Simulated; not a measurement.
**WN: how the settings move a single-point run**

Aim: see which settings change the result for WN, by how much, and at what cost.

Computed with an electronic-structure code (reference: DFT, PBEsol, PAW with the program's default frozen-core files, scalar-relativistic, unless a step's input says otherwise).

1 further run of the same task is left out (set aside as unsound or not needed).

### 1 Starting point

It takes space group P-6m2 (No. 187, hexagonal). Conventional cell: a = 2.890 Å, b = 2.890 Å, c = 2.830 Å, α = 90.00°, β = 90.00°, γ = 120.00°. Around W (site symmetry -6m2) lie 6 N at 2.19 Å. Around N (site symmetry -6m2) lie 6 W at 2.19 Å.

As a file:

```cif
data_structure
_symmetry_space_group_name_H-M 'P-6m2'
_symmetry_Int_Tables_number 187
_cell_length_a 2.8900
_cell_length_b 2.8900
_cell_length_c 2.8300
_cell_angle_alpha 90.000
_cell_angle_beta 90.000
_cell_angle_gamma 120.000
_cell_volume 20.47
loop_
_atom_site_label
_atom_site_type_symbol
_atom_site_symmetry_multiplicity
_atom_site_Wyckoff_symbol
_atom_site_fract_x
_atom_site_fract_y
_atom_site_fract_z
_atom_site_occupancy
W1 W 1 b 0.00000 0.00000 0.50000 1
N1 N 1 e 0.66667 0.33333 0.00000 1
```

### 2 The reference run

File input.yaml:

```yaml
crystal:
  lattice:
    - [2.8899985204, 0.0, 0.0]
    - [-1.4449992602, 2.5028121356, 0.0]
    - [0.0, 0.0, 2.83]
  atoms:
    - { symbol: W, position: [0.3333333333, 0.6666666667, 0.5] }
    - { symbol: "N", position: [0.0, 0.0, 0.0] }
kpoints:
  mp_grid: { grid: [16, 16, 14] }
  band_path:
    path:
      - [0.0, 0.0, 0.0]
      - [0.5, 0.0, 0.0]
      - [0.3333333333, 0.3333333333, 0.0]
      - [0.0, 0.0, 0.0]
      - [0.0, 0.0, 0.5]
      - [0.5, 0.0, 0.5]
      - [0.3333333333, 0.3333333333, 0.5]
      - [0.0, 0.0, 0.5]
      - [0.5, 0.0, 0.5]
    npoints: 5
scf:
  occupations: { method: fermi_dirac, width: 0.03 }
hamiltonian:
  xc: pbesol
  pseudopotentials: { kind: paw }
output:
  forces: true
  stress: true
  eigenvalues: true
  efg: { contact_densities: true }
```

Command:

```bash
> dft run input.yaml --threads 1 --pin off --max-ram 2048MiB --backend cpu --events-out ev --progress --plain --runs-dir out
```

From the output:

```text
[...]
Basis set: ecut = 420 eV, 405 PW (Γ), exchange–correlation on 40×40×40 points (8 copies of the dense FFT grid, shifted against one another)
[...]
k-points: 240 of 3584 (time reversal used)
[...]
SCF iter   1: F=—  HF=-10635.604534 eV  |F-HF|=—  |Δ(HF+E_count)|=         —  Δρ=2.79e-2  dr2=1.55e-1  ethr=1.77e-3  ⟨swp⟩=5.9  Hψ=16874  notcnv=0
preconditioner: auto → none  [metal: Δε(μ)=0.016 eV  Ē_g=11.336 eV  σ=0.030 eV  W_gap=0.13  n_scr=8 (ndim 8)  ℏωp=27.2 eV  f_vac=0.000  D(μ)=1.21/eV (n_scr^D=8)  sad-step TF]
SCF iter   2: F=—  HF=-10635.586301 eV  |F-HF|=—  |Δ(HF+E_count)|=   1.82e-2  Δρ=1.80e-2  dr2=7.24e-2  ethr=8.17e-4  ⟨swp⟩=1.3  Hψ=5366  notcnv=0  defer=2
[...]
SCF iter   5: F=—  HF=-10635.569734 eV  |F-HF|=—  |Δ(HF+E_count)|=   1.12e-5  Δρ=3.41e-5  dr2=7.79e-8  ethr=1.39e-7  ⟨swp⟩=2.0  Hψ=5266  notcnv=0  defer=62
SCF iter   6: F=-10635.569734 eV  HF=-10635.569734 eV  |F-HF|=1.38e-9  |Δ(HF+E_count)|=   1.13e-8  Δρ=5.48e-6  dr2=3.48e-9  ethr=4.10e-10  ⟨swp⟩=4.8  Hψ=15890  notcnv=0
[...]
SCF converged after 6 iterations
Free energy (F): -10635.569734 eV
[...]
E sigma→0 (E₀):  -10635.568083 eV
[...]
Fermi energy:    22.793764 eV
[...]
  P = ⅓ Tr σ = -5.6732 GPa (-56.732 kbar)
[...]
```

Run time: 7 s. Hardware: 1 thread, shared host.

### 3 Changing settings: dr2_threshold 1.0e-11

input.yaml: that of step 2 with these lines changed.

```diff
@@ -24,2 +24,3 @@
   occupations: { method: fermi_dirac, width: 0.03 }
+  convergence: { dr2_threshold: 1.0e-11 }
 hamiltonian:
@@ -32 +33,5 @@
   efg: { contact_densities: true }
+  write_density: true
+  write_potential: true
+  elf: true
+  volumetric_format: npy
```

Command:

```bash
> dft run input.yaml --threads 1 --pin off --max-ram 2048MiB --backend cpu --events-out ev --progress --plain --runs-dir out
```

Output (excerpt; [...] marks lines left out):

```text
W: output.efg is read without spin–orbit coupling, which moves field gradients at and beside such atoms by some per cent and up to a factor of two; PAW files take it under magnetization.noncollinear and magnetization.spin_orbit
[...]
Pseudopotentials: kind: paw
Pseudopotential: W, paw, valence charge 14, recommended cutoff 420 eV (normal)
Pseudopotential: N, paw, valence charge 5, recommended cutoff 420 eV (normal)
Functional definition: PBEsol
[...]
Crystal: 2 atoms, lattice volume = 20.470 Å³
Basis set: ecut = 420 eV, 405 PW (Γ), exchange–correlation on 40×40×40 points (8 copies of the dense FFT grid, shifted against one another)
Bands: 14, of which v1, the nominal top of the filled ones, is band 10 counted from 1 (9 counted from 0)
Symmetry: 12 space group operations
Space group: P-6m2 (ITA 187), of the structure as read, at distance tolerance 2.7e-5 Å
k-points: 240 of 3584 (time reversal used)
[...]
SCF iter   1: F=—  HF=-10635.604534 eV  |F-HF|=—  |Δ(HF+E_count)|=         —  Δρ=2.79e-2  dr2=1.55e-1  ethr=1.77e-3  ⟨swp⟩=5.9  Hψ=16874  notcnv=0
[...]
SCF iter   8: F=-10635.569734 eV  HF=-10635.569734 eV  |F-HF|=3.64e-12  |Δ(HF+E_count)|=  5.09e-11  Δρ=1.48e-7  dr2=1.83e-12  ethr=1.00e-12  ⟨swp⟩=5.7  Hψ=16501  notcnv=0
[...]
NSCF: frozen V_eff on 41 k-points
SCF converged after 8 iterations
Free energy (F): -10635.569734 eV
[...]
E sigma→0 (E₀):  -10635.568083 eV
Entropy (-TS):   -0.003301 eV (-1.651 meV/atom)
Fermi energy:    22.793745 eV
[...]
--- Forces (eV/Å), atoms counted from 1 ---
  atom   1  W      0.00000000     0.00000000     0.00000000
  atom   2  N      0.00000000     0.00000000     0.00000000
[...]
--- Stress (GPa, compression-positive) ---
      -10.004118      -0.000000      -0.000000
        0.000000     -10.004118      -0.000000
       -0.000000      -0.000000       2.988323
  P = ⅓ Tr σ = -5.6733 GPa (-56.733 kbar)
--- PAW observables at the nuclei: V_zz in 10²¹ V/m², potentials from the cell's mean, atoms counted from 1 ---
  atom   1  W  V_zz =   +13.546232   η = 0.0000   by run symmetry: allowed
            electrostatic potential = -14818.902717 V   contact ρ = 8810821.674958 e/Å³
  atom   2  N  V_zz =    +0.203233   η = 0.0000   by run symmetry: allowed
            electrostatic potential = -529.835743 V   contact ρ = 1404.072487 e/Å³
--- Band table (eV; the first three rows and the last of 240) ---
  k-point 0: bands = ["-52.8802", "-17.0847", "-16.7087", "-16.7087", "3.2225", "16.3954", "16.3954", "16.4290", "18.3493", "23.6840", "24.1992", "24.1992", "24.5216", "24.5216"]
[...]
```

Run time: 7.8 s. Hardware: 1 thread, shared host.

With the changed convergence setting the energy agrees within 0.5 meV/atom.

### 4 Side by side

| run | ending | energy change | pressure (GPa) | gap (eV) | force (eV/Å) | cycles | time |
| --- | --- | --- | --- | --- | --- | --- | --- |
| reference | converged | 0 | -5.7 | 0.00 | 0.00 | 6 | 7 s |
| 1: dr2_threshold 1.0e-11 | converged | 0.0 meV/atom | -5.7 | 0.00 | 0.00 | 8 | 7.8 s |

Times don't compare one to one where runs were asked for different outputs or read a saved state (see the inputs); cycles may leave out searches for a lower state.

Residual by cycle in the longest SCF loop of each run; runs are numbered as in the table. The quantity is the density residual dr2, in eV.

| cycle | reference | run 1 |
| --- | --- | --- |
| 1 | 0.155 | 0.155 |
| 2 | 0.0724 | 0.0724 |
| 3 | 3.3e-4 | 3.3e-4 |
| 4 | 2.6e-5 | 2.6e-5 |
| 5 | 7.8e-8 | 7.8e-8 |
| 6 | 3.5e-9 | 3.5e-9 |
| 7 | - | 1.9e-10 |
| 8 | - | 1.8e-12 |

**Reading.** Same state: the changed convergence setting leaves the energy within 0.5 meV/atom. The reference leaves spin out although W can carry a moment, so its state need not be the lowest.
